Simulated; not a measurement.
Theory: DFT PBE, scalar-relativistic, plane waves, PAW. All cells share a 420 eV cutoff and Γ-centred k meshes spaced at most about 0.3 Å⁻¹ (about 0.25 or finer for metals, 2π included). No spin polarisation in the final relaxations.

These are static total energies at zero pressure.

Compare these two cells of Nb2AlC, each relaxed at this level.

1.

```yaml
crystal:
  lattice:
    - [-1.48152, 1.48152, 6.56719]
    - [1.48152, -1.48152, 6.56719]
    - [1.48152, 1.48152, -6.56719]
  atoms:
    - { symbol: Al, position: [0.50000, 0.50000, 0.00000] }
    - { symbol: Nb, position: [0.15953, 0.15953, 0.00000] }
    - { symbol: Nb, position: [0.84047, 0.84047, 0.00000] }
    - { symbol: C, position: [0.00000, 0.00000, 0.00000] }
```

2.

```yaml
crystal:
  lattice:
    - [3.11731, 0.00000, 0.00000]
    - [-1.55865, 2.69967, 0.00000]
    - [0.00000, 0.00000, 13.94400]
  atoms:
    - { symbol: Al, position: [0.33333, 0.66667, 0.75000] }
    - { symbol: Al, position: [0.66667, 0.33333, 0.25000] }
    - { symbol: Nb, position: [0.33333, 0.66667, 0.08899] }
    - { symbol: Nb, position: [0.66667, 0.33333, 0.58899] }
    - { symbol: Nb, position: [0.66667, 0.33333, 0.91101] }
    - { symbol: Nb, position: [0.33333, 0.66667, 0.41101] }
    - { symbol: C, position: [0.00000, 0.00000, 0.00000] }
    - { symbol: C, position: [0.00000, 0.00000, 0.50000] }
```

**Question.** Which would you expect to be lower, and how large is the difference?

**Answer.** Cell 2 is lower, by 0.57 eV/atom. Cell 1 has space group I4/mmm (No. 139), 14.4 Å³/atom and no gap on its mesh; cell 2 has the MAX phase (211) type, space group P6_3/mmc (No. 194), 14.7 Å³/atom and no gap. Counting Al or Nb atoms around C (for each partner element, those within 1.25 times its shortest distance or 1.15 times the sum of covalent radii, where it is the nearest in units of that sum or under 1.3; a plus sign parts groups by distance over the sum of covalent radii), cell 1 has C 2+4 and cell 2 has C 6. In cell 1, Al is surrounded by 4 C at 2.10 Å, 4 Al at 2.96 Å and 8 Nb at 2.96 Å; Nb has 1 C at 2.10 Å, 4 Nb at 2.96 Å, 4 Al at 2.96 Å and 4 Nb at 3.17 Å; C is surrounded by 4 Al at 2.10 Å and 2 Nb at 2.10 Å. In cell 2, around Al lie 6 Nb at 2.88 Å and 6 Al at 3.12 Å; Nb has 3 C at 2.19 Å, 3 Al at 2.88 Å and 9 Nb at 3.07–3.12 Å; C is surrounded by 6 Nb at 2.19 Å. Origin: cell 1 was invented; cell 2 is a Materials Project cell, relaxed.

With atoms moved at random, P6_3/mmc came back. Other cells relaxed within their symmetry can be saddle points.

Timing: of two of the runs behind this (PBE cell relaxation; inputs of 4 to 8 atoms), the shorter took 51 s of wall time and the longer 2.7 min, on one thread of Intel Xeon 6975P-C (Granite Rapids). Launch command: `dft run input.yaml --threads 1 --pin off --max-ram 2560MiB --backend cpu --events-out ev --progress --plain --runs-dir out`. The hosts were shared, and the program was a development build.
